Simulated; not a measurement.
MgTe:

```
CELL_PARAMETERS angstrom
0.00000 2.97240 2.97240
2.97240 0.00000 2.97240
2.97240 2.97240 0.00000
ATOMIC_POSITIONS crystal
Te 0.50000 0.50000 0.50000
Mg 0.00000 0.00000 0.00000
```

The cell comes from a database or a generator and needn't be the stable form of this composition.

```yaml
Program: an electronic-structure code
Task: relaxation of cell and atoms
Functional: PBE
Dispersion: D4
Potentials_or_basis: built-in PAW
Cutoff: "420 eV (not typed: the program's choice for these potentials)"
k_mesh: 8 × 8 × 8
Occupations: fermi-dirac, width 0.05 eV
Spin: no spin polarisation
```

At the start: volume 26.26 Å³/atom.

Where does the relaxation end?

It ends after 4 steps and the volume is 25.58 Å³/atom (-2.6 %); space group Fm-3m (No. 225, to 0.05 Å).

Step by step:
| step | energy change (eV) | largest force (eV/Å) | volume (Å³) |
| --- | --- | --- | --- |
| 1 | 0.0000 | 0.0000 | 52.52 |
| 2 | -0.0052 | 0.0000 | 50.67 |
| 3 | -0.0059 | 0.0000 | 51.16 |
| 4 | -0.0058 | 0.0000 | 51.16 |

Final structure:
```
Te Mg
1.0
     0.00000    2.94636    2.94636
     2.94636    0.00000    2.94636
     2.94636    2.94636    0.00000
Te Mg
1 1
Direct
  0.50000 0.50000 0.50000
  0.00000 0.00000 0.00000
```

Caveat: the plane-wave basis is chosen anew once the cell has moved, so the energies of steps on either side of that aren't comparable.

Run time: the PBE+D4 cell relaxation behind this (2 atoms in its input) took 2.8 s of wall time on 2 threads of Intel Xeon 6975P-C (Granite Rapids), with a peak memory of 0.4 GiB. Launch command: `dft run input.yaml --threads 2 --pin off --max-ram 5632MiB --backend cpu --events-out ev --progress --plain --runs-dir out`. The host was shared, so the time is rough. The program was a development build.
